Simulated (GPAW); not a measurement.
# Sr3SnO (Pm-3m) in GPAW: phonons with LDA

Aim: the phonons of Sr3SnO with LDA.

All numbers are computed with GPAW 26.7.0; they aren't measurements. Logs are shortened: lines on timing, memory, paths and dates and some standing lists are left out, and cuts for length are marked. The log counts tension as positive stress, the text compression.

## (1) The crystal as given

Symmetry: Pm-3m, No. 221, cubic system. The conventional cell has a = 5.120 Å, b = 5.120 Å, c = 5.120 Å, α = 90.00°, β = 90.00°, γ = 90.00°. Sn (site symmetry m-3m) has 12 Sr at 3.62 Å as nearest neighbours. Around Sr (site symmetry 4/mmm) lie 2 O at 2.56 Å. Around O (site symmetry m-3m) lie 6 Sr at 2.56 Å.

## (2) Phonons, LDA

run.py

```python
import json
import numpy as np
from ase import Atoms
from ase.constraints import FixSymmetry
from ase.io import write
from ase.optimize import BFGS
from ase.spacegroup import crystal
from phonopy import Phonopy
from phonopy.structure.atoms import PhonopyAtoms
from gpaw import GPAW

# Sn 1a
# Sr 3c
# O 1b
atoms = crystal(['Sn', 'Sr', 'O'],
                basis=[[0.0, 0.0, 0.0],
                       [0.5, 0.5, 0.0],
                       [0.5, 0.5, 0.5]],
                spacegroup=221, setting=1,  # Pm-3m
                cellpar=[5.12, 5.12, 5.12, 90.0, 90.0, 90.0],
                primitive_cell=True)

calc = GPAW(mode='fd',
            h=0.2,
            xc='LDA',
            kpts={'size': (5, 5, 5), 'gamma': True},
            occupations={'name': 'fermi-dirac', 'width': 0.05},
            nbands=65,
            convergence={'density': 1e-06, 'eigenstates': 1e-09},
            maxiter=60,
            txt='gpaw.txt')
atoms.calc = calc
atoms.set_constraint(FixSymmetry(atoms))
BFGS(atoms, trajectory='relax.traj', logfile='-').run(fmax=0.005, steps=40)
atoms.set_constraint()
energy = atoms.get_potential_energy()
forces = atoms.get_forces()
calc.write('gs.gpw')
write('result.traj', atoms)
print('Cell:', atoms.cell.cellpar().round(4))
print(atoms.get_scaled_positions().round(5))

def force_constants(scale):
    unit = PhonopyAtoms(symbols=atoms.get_chemical_symbols(), cell=atoms.cell[:] * scale**(1 / 3),
                        scaled_positions=atoms.get_scaled_positions())
    ph = Phonopy(unit, supercell_matrix=np.diag([1, 1, 1]), primitive_matrix=np.eye(3), symprec=1e-4)
    ph.generate_displacements(distance=0.01)
    forces = []
    for i, sc in enumerate(ph.supercells_with_displacements):
        a = Atoms(sc.symbols, cell=sc.cell, scaled_positions=sc.scaled_positions, pbc=True)
        c = GPAW(mode='fd',
                 h=0.2,
                 xc='LDA',
                 kpts={'size': (5, 5, 5), 'gamma': True},
                 occupations={'name': 'fermi-dirac', 'width': 0.05},
                 nbands=65,
                 convergence={'density': 1e-06, 'eigenstates': 1e-09},
                 maxiter=60,
                 txt=f'disp-{scale:.3f}-{i:02d}.txt')
        a.calc = c
        f = a.get_forces()
        forces.append(f - f.mean(axis=0))
        print(f'displacement {i}: drift', f.mean(axis=0).round(5), flush=True)
    ph.forces = forces
    ph.produce_force_constants()
    ph.symmetrize_force_constants()
    return ph

qpoints = [[0.0, 0.0, 0.0]]
results = {}
for scale in [1.0]:
    ph = force_constants(scale)
    ph.run_qpoints(qpoints)
    nu = ph.qpoints.frequencies * 33.35641  # THz to cm^-1
    results[f'{scale:.3f}'] = nu.tolist()
    for qp, f in zip(qpoints, nu):
        print(scale, np.round(qp, 4), f.round(2))
json.dump(results, open('phonons.json', 'w'))
```

Potentials or basis: the program's PAW data sets (release 1.2.1) made for this functional, fd.

On the command line:

```sh
> OMP_NUM_THREADS=1 python run.py
```

gpaw.txt:

```text
__  _  _
 | _ |_)|_||  |
 |__||  | ||/\| - 26.7.0

Input parameters:
  mode=FD(),
  convergence={'density': 1e-06, 'eigenstates': 1e-09},
  h=0.2,
  kpts=MonkhorstPack(size=(5, 5, 5), gamma=True),
  maxiter=60,
  nbands=65,
  occupations=Occupations(name='fermi-dirac', width=0.05),
  xc=XC(name='LDA')

Diagonalizing LCAO Hamiltonian
Converting LCAO to fd mode
    .------------.
   /|            |
  / |            |
 *  |            |
 |  |            |
 | Sr    O       |
 |  .--Sr--------.
 | /     Sr     /
 |/            /
 Sn-----------*

Atoms  # Å, Bohr magnetons
|   | symbol |        x |        y |        z |    initial magnetic moments |
|---|--------|----------|----------|----------|-----------------------------|
| 0 |     Sn | 0.000000 | 0.000000 | 0.000000 | ( 0.0000,  0.0000,  0.0000) |
| 1 |     Sr | 2.560000 | 2.560000 | 0.000000 | ( 0.0000,  0.0000,  0.0000) |
| 2 |     Sr | 0.000000 | 2.560000 | 2.560000 | ( 0.0000,  0.0000,  0.0000) |
| 3 |     Sr | 2.560000 | 0.000000 | 2.560000 | ( 0.0000,  0.0000,  0.0000) |
| 4 |      O | 2.560000 | 2.560000 | 2.560000 | ( 0.0000,  0.0000,  0.0000) |

Unit cell  # Å
| periodic |        x |        y |        z |  lengths |    angles |
|----------|----------|----------|----------|----------|-----------|
|      yes | 5.120000 | 0.000000 | 0.000000 | 5.120000 | 90.000000 |
|      yes | 0.000000 | 5.120000 | 0.000000 | 5.120000 | 90.000000 |
|      yes | 0.000000 | 0.000000 | 5.120000 | 5.120000 | 90.000000 |

Number of symmetries: 48
Symmetry operations  # r_c * U_cc + t_c -> r_c
|    | kind |            matrix            |
|----|------|------------------------------|
|  0 |  E   |  1, 0, 0,  0, 1, 0,  0, 0, 1 |
|  1 |  σ   |  1, 0, 0,  0, 1, 0,  0, 0,-1 |
|  2 |  σ   |  1, 0, 0,  0, 0, 1,  0, 1, 0 |
|  3 |  C4  |  1, 0, 0,  0, 0, 1,  0,-1, 0 |
|  4 |  C4  |  1, 0, 0,  0, 0,-1,  0, 1, 0 |
|  5 |  σ   |  1, 0, 0,  0, 0,-1,  0,-1, 0 |
|  6 |  σ   |  1, 0, 0,  0,-1, 0,  0, 0, 1 |
|  7 |  C2  |  1, 0, 0,  0,-1, 0,  0, 0,-1 |
|  8 |  σ   |  0, 1, 0,  1, 0, 0,  0, 0, 1 |
|  9 |  C2  |  0, 1, 0,  1, 0, 0,  0, 0,-1 |
| 10 |  C3  |  0, 1, 0,  0, 0, 1,  1, 0, 0 |
| 11 |  S6  |  0, 1, 0,  0, 0, 1, -1, 0, 0 |
| 12 |  S6  |  0, 1, 0,  0, 0,-1,  1, 0, 0 |
| 13 |  C3  |  0, 1, 0,  0, 0,-1, -1, 0, 0 |
| 14 |  C4  |  0, 1, 0, -1, 0, 0,  0, 0, 1 |
| 15 |  S4  |  0, 1, 0, -1, 0, 0,  0, 0,-1 |
| 16 |  C3  |  0, 0, 1,  1, 0, 0,  0, 1, 0 |
| 17 |  S6  |  0, 0, 1,  1, 0, 0,  0,-1, 0 |
| 18 |  σ   |  0, 0, 1,  0, 1, 0,  1, 0, 0 |
| 19 |  C4  |  0, 0, 1,  0, 1, 0, -1, 0, 0 |
| 20 |  C2  |  0, 0, 1,  0,-1, 0,  1, 0, 0 |
| 21 |  S4  |  0, 0, 1,  0,-1, 0, -1, 0, 0 |
| 22 |  S6  |  0, 0, 1, -1, 0, 0,  0, 1, 0 |
| 23 |  C3  |  0, 0, 1, -1, 0, 0,  0,-1, 0 |
| 24 |  S6  |  0, 0,-1,  1, 0, 0,  0, 1, 0 |
| 25 |  C3  |  0, 0,-1,  1, 0, 0,  0,-1, 0 |
| 26 |  C4  |  0, 0,-1,  0, 1, 0,  1, 0, 0 |
| 27 |  σ   |  0, 0,-1,  0, 1, 0, -1, 0, 0 |
| 28 |  S4  |  0, 0,-1,  0,-1, 0,  1, 0, 0 |
| 29 |  C2  |  0, 0,-1,  0,-1, 0, -1, 0, 0 |
| 30 |  C3  |  0, 0,-1, -1, 0, 0,  0, 1, 0 |
| 31 |  S6  |  0, 0,-1, -1, 0, 0,  0,-1, 0 |
| 32 |  C4  |  0,-1, 0,  1, 0, 0,  0, 0, 1 |
| 33 |  S4  |  0,-1, 0,  1, 0, 0,  0, 0,-1 |
| 34 |  S6  |  0,-1, 0,  0, 0, 1,  1, 0, 0 |
| 35 |  C3  |  0,-1, 0,  0, 0, 1, -1, 0, 0 |
| 36 |  C3  |  0,-1, 0,  0, 0,-1,  1, 0, 0 |
| 37 |  S6  |  0,-1, 0,  0, 0,-1, -1, 0, 0 |
| 38 |  σ   |  0,-1, 0, -1, 0, 0,  0, 0, 1 |
| 39 |  C2  |  0,-1, 0, -1, 0, 0,  0, 0,-1 |
| 40 |  σ   | -1, 0, 0,  0, 1, 0,  0, 0, 1 |
| 41 |  C2  | -1, 0, 0,  0, 1, 0,  0, 0,-1 |
| 42 |  C2  | -1, 0, 0,  0, 0, 1,  0, 1, 0 |
| 43 |  S4  | -1, 0, 0,  0, 0, 1,  0,-1, 0 |
| 44 |  S4  | -1, 0, 0,  0, 0,-1,  0, 1, 0 |
| 45 |  C2  | -1, 0, 0,  0, 0,-1,  0,-1, 0 |
| 46 |  C2  | -1, 0, 0,  0,-1, 0,  0, 0, 1 |
| 47 |  i   | -1, 0, 0,  0,-1, 0,  0, 0,-1 |

BZ-sampling:
  Number of BZ points: 125
  Number of IBZ points: 10

  Monkhorst-Pack size: [5, 5, 5]
  Monkhorst-Pack shift: [0, 0, 0]

K-points  # in reciprocal-cell coordinates
|   |                                coordinates |     weight |
|---|--------------------------------------------|------------|
| 0 | (  0.00000000,   0.00000000,   0.00000000) | 0.00800000 |
| 1 | (  0.20000000,   0.00000000,   0.00000000) | 0.04800000 |
| 2 | (  0.20000000,   0.20000000,   0.00000000) | 0.09600000 |
| 3 | (  0.20000000,   0.20000000,   0.20000000) | 0.06400000 |
| 4 | (  0.40000000,   0.00000000,   0.00000000) | 0.04800000 |
| 5 | (  0.40000000,   0.20000000,   0.00000000) | 0.19200000 |
| 6 | (  0.40000000,   0.20000000,   0.20000000) | 0.19200000 |
| 7 | (  0.40000000,   0.40000000,   0.00000000) | 0.09600000 |
| 8 | (  0.40000000,   0.40000000,   0.20000000) | 0.19200000 |
| 9 | (  0.40000000,   0.40000000,   0.40000000) | 0.06400000 |

Uniform wave function grid shape: (np.int64(24), np.int64(24), np.int64(24))
Spin-components: 1 (collinear spins)
Bands:           65
Projectors:      26
Spin-degeneracy: 2
Datatype:        complex128

Parallelization:
  kpt:    1
  domain: 1
  band:   1

Density:
  Valence electrons: 50.0
  Components: 1
  Grid points: [24 24 24]
  Charge: 0.0  # |e|

Potential:
  Grid points: [24 24 24]

species:
  Sn:
    name:    Tin
    Z:       50.0
    valence: 14
    core:    36
    charge:  0.0  # [|e|]
    compensation charges:
      type: gauss
      rc: 0.38  # [Å]
      lmax: 2
    cutoffs:
      filter: 2.23  # [Å]
      core: 2.35  # [Å]
    projectors
    | kind |    occ | energy [eV] | rcut [Å] |
    |------|--------|-------------|----------|
    |   5s |  2.000 |     -10.799 |    1.201 |
    |   5p |  2.000 |      -3.869 |    1.270 |
    |   4d | 10.000 |     -25.910 |    1.185 |
    |    s |        |      16.413 |    1.201 |
    |    p |        |      23.342 |    1.270 |
    |    d |        |       1.302 |    1.185 |

    Using partial waves for Sn as LCAO basis

  Sr:
    name:    Strontium
    Z:       38.0
    valence: 10
    core:    28
    charge:  0.0  # [|e|]
    compensation charges:
      type: gauss
      rc: 0.40  # [Å]
      lmax: 2
    cutoffs:
      filter: 2.39  # [Å]
      core: 1.85  # [Å]
    projectors
    | kind |    occ | energy [eV] | rcut [Å] |
    |------|--------|-------------|----------|
    |   4s |  2.000 |     -40.901 |    1.291 |
    |   5s |  2.000 |      -3.641 |    1.291 |
    |   4p |  6.000 |     -22.864 |    1.291 |
    |    p |        |       4.348 |    1.291 |
    |    d |        |       0.000 |    1.254 |

    Using partial waves for Sr as LCAO basis

  O:
    name:    Oxygen
    Z:       8.0
    valence: 6
    core:    2
    charge:  0.0  # [|e|]
    compensation charges:
      type: gauss
      rc: 0.21  # [Å]
      lmax: 2
    cutoffs:
      filter: 1.17  # [Å]
      core: 0.83  # [Å]
    projectors
    | kind |    occ | energy [eV] | rcut [Å] |
    |------|--------|-------------|----------|
    |   2s |  2.000 |     -23.752 |    0.688 |
    |   2p |  4.000 |      -9.195 |    0.598 |
    |    s |        |       3.459 |    0.688 |
    |    p |        |      18.016 |    0.598 |
    |    d |        |       0.000 |    0.619 |

    Using partial waves for O as LCAO basis

Reference energy: -429083.700070  # eV

eigensolver:
  PPCG
  Converge bands: occupied
  niter=2

density mixing:
  MSR1-Mixer
  Pratt-step length: 0.05
  Maximum mixing coefficient: 0.75
  Old densities: 10
  SVD Regularization: 0.005
  Good broyden scale: 1.0
  Trust region scale: 1.0
  Backstep threshold: 4.0
  History deletion threshold: 6.0
  Fourier metric: weight=20.0, sigma=0.015

occupation numbers:
  Fermi-Dirac:
    width: 0.0500  # eV

FastPoissonSolver using
    Stencil: 6*3+1=19 point O(h^6) finite-difference Laplacian
    FFT axes: [np.int64(0), np.int64(1), np.int64(2)]
    FST axes: []

xc functional:
  name: None
interpolation: tri-quintic # 5. degree polynomial

convergence criteria:
- Maximum integral of absolute [dens]ity change: 1e-06 electrons / valence electron
- Maximum integral of absolute [eigenst]ate change: 1e-09 eV^2 / valence electron
- Maximum [total energy] change in last 3 cyles: 0.0005 eV / valence electron
maximum number of iterations: 60

SCF iterations
|iter     | |      energy | eigst |  dens |
|---------|-|-------------|-------|-------|
|iter:   1| |  -26.430997 | +0.94 |       |
|iter:   2| |  -26.091554 | +0.58 | -1.11 |
|iter:   3| |  -24.947814 | -0.10 | -1.18 |
|iter:   4| |  -24.950036 | -1.07 | -1.55 |
|iter:   5| |  -24.949531c| -1.79 | -1.77 |
|iter:   6| |  -24.950093c| -2.63 | -2.27 |
|iter:   7| |  -24.949959c| -3.54 | -3.01 |
|iter:   8| |  -24.949976c| -4.26 | -3.53 |
|iter:   9| |  -24.949980c| -4.94 | -4.08 |
|iter:  10| |  -24.949981c| -5.53 | -4.55 |
|iter:  11| |  -24.949981c| -6.09 | -5.15 |
|iter:  12| |  -24.949981c| -6.69 | -5.57 |
|iter:  13| |  -24.949981c| -7.23 | -5.91 |
|iter:  14| |  -24.949981c| -7.84 | -6.25c|
|iter:  15| |  -24.949981c| -8.32 | -6.68c|
|iter:  16| |  -24.949981c| -9.00c| -6.93c|

Converged in 16 steps
Energy contributions relative to reference atoms: (reference = -429083.700070)

Energy contributions:
  Kinetic:          14.950453
  Coulomb:          -8.238558
  Zero:              0.053792
  External:          0.000000
  Xc:              -31.714364
  Entropy:          -0.002607
  Spinorbit:         0.000000
  ----------------------------
  Free energy:     -24.951285
  Extrapolated:    -24.949981

dipole moment: (-37.479248, -37.479248, -37.479248)  # |e|*Ang

Fermi level: 6.486
Eigenvalues  # (at kpt = [0.000, 0.000, 0.000])
| band index |      eig [eV] | occ [0-2] |
|------------|---------------|-----------|
|          0 |       -29.309 |     2.000 |
|        ... |               |           |
|         16 |       -11.072 |     2.000 |
|         17 |       -11.072 |     2.000 |
|         18 |        -0.816 |     2.000 |
|         19 |         2.860 |     2.000 |
|         20 |         2.860 |     2.000 |
|         21 |         2.860 |     2.000 |
|         22 |         6.285 |     1.965 |
|         23 |         6.285 |     1.965 |
|         24 |         6.554 |     0.408 |
|         25 |         6.554 |     0.408 |
|         26 |         6.554 |     0.408 |
|         27 |         6.983 |     0.000 |
|         28 |         6.983 |     0.000 |
|         29 |         6.983 |     0.000 |
|         30 |         7.674 |     0.000 |
|         31 |        10.468 |     0.000 |
|        ... |               |           |
|         64 |        25.230 |     0.000 |

No gap
No difference between direct/indirect transitions

Forces  # eV/Ang
|        x |        y |        z |
|----------|----------|----------|
|  0.00000 |  0.00000 | -0.00000 |  # Sn   0
|  0.00000 |  0.00000 | -0.00000 |  # Sr   1
|  0.00000 |  0.00000 | -0.00000 |  # Sr   2
| -0.00000 |  0.00000 |  0.00000 |  # Sr   3
| -0.00000 | -0.00000 | -0.00000 |  # O    4

# Writing to gs.gpw (mode='')
```

Run time: 14 min. Hardware: 1 thread of Intel Xeon 6975P-C (Granite Rapids), shared host; peak memory 1.5 GiB.

Results:

```yaml
Free_energy: -24.9513 eV
Band_gap_on_the_k_mesh: none (metal or under the smearing width)
Highest_phonon_frequency_at_Γ: 384 cm⁻¹
```

Final structure:
```yaml
crystal:
  lattice:
    - [5.12000, 0.00000, 0.00000]
    - [0.00000, 5.12000, 0.00000]
    - [0.00000, 0.00000, 5.12000]
  atoms:
    - { symbol: Sn, position: [0.00000, 0.00000, 0.00000] }
    - { symbol: Sr, position: [0.50000, 0.50000, 0.00000] }
    - { symbol: Sr, position: [0.00000, 0.50000, 0.50000] }
    - { symbol: Sr, position: [0.50000, 0.00000, 0.50000] }
    - { symbol: O, position: [0.50000, 0.50000, 0.50000] }
```

Phonon frequencies in cm⁻¹ (negative: imaginary):
| q point | frequencies |
| --- | --- |
| (0.000, 0.000, 0.000) | 0 0 0 23 23 23 90 90 90 159 159 159 384 384 384 |
